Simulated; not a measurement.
ScF3, DFT, PBEsol, all-electron PAW with datasets made for the crystal, scalar-relativistic, run on 1 thread of Intel(R) Xeon(R) 6975P-C (Granite Rapids) on a shared host.

The cell is a database entry far from equilibrium at this level of theory, probably a faulty or high-pressure entry; it serves as a test geometry alone. It is an old determination, and later ones may differ. The listed cell was then made from it by scaling, straining or moving an atom.

Command: `dft run input.yaml --threads 1 --pin off --max-ram 4096MiB --backend cpu --events-out ev --progress --plain --runs-dir out`

```yaml
crystal:
  lattice:
    - [2.805083251, 1.6195155701, 2.3392618725]
    - [-2.805083251, 1.6195155701, 2.3392618725]
    - [0.0, -3.2390311401, 2.3392618725]
  atoms:
    - { symbol: Sc, position: [0.0, 0.0, 0.0] }
    - { symbol: F, position: [0.5, 0.275, 0.725] }
    - { symbol: F, position: [0.725, 0.5, 0.275] }
    - { symbol: F, position: [0.275, 0.725, 0.5] }
kpoints:
  mp_grid: { grid: [8, 8, 8] }
scf:
  occupations: { method: fermi_dirac, width: 0.01 }
hamiltonian:
  xc: pbesol
  pseudopotentials: { kind: all_electron, datasets: crystal }
output:
  forces: true
  stress: true
  eigenvalues: true
  efg: { contact_densities: true }
```

Question: How large is the problem that the program sets up?

Answer: 65 irreducible k-points, 745 plane waves at Γ, 20 bands.

Question: Estimate the wall time and the peak memory.

Answer: 18 s of wall time for 12 SCF iterations, with a peak of 0.77 GiB. Times on shared machines scatter by tens of per cent.

Question: And the same cell and mesh by PAW with the default files, asked for forces, stress, eigenvalues, efg, write_density, write_potential, elf, on the same hardware?

Answer: 5.7 s, peak memory 0.47 GiB.
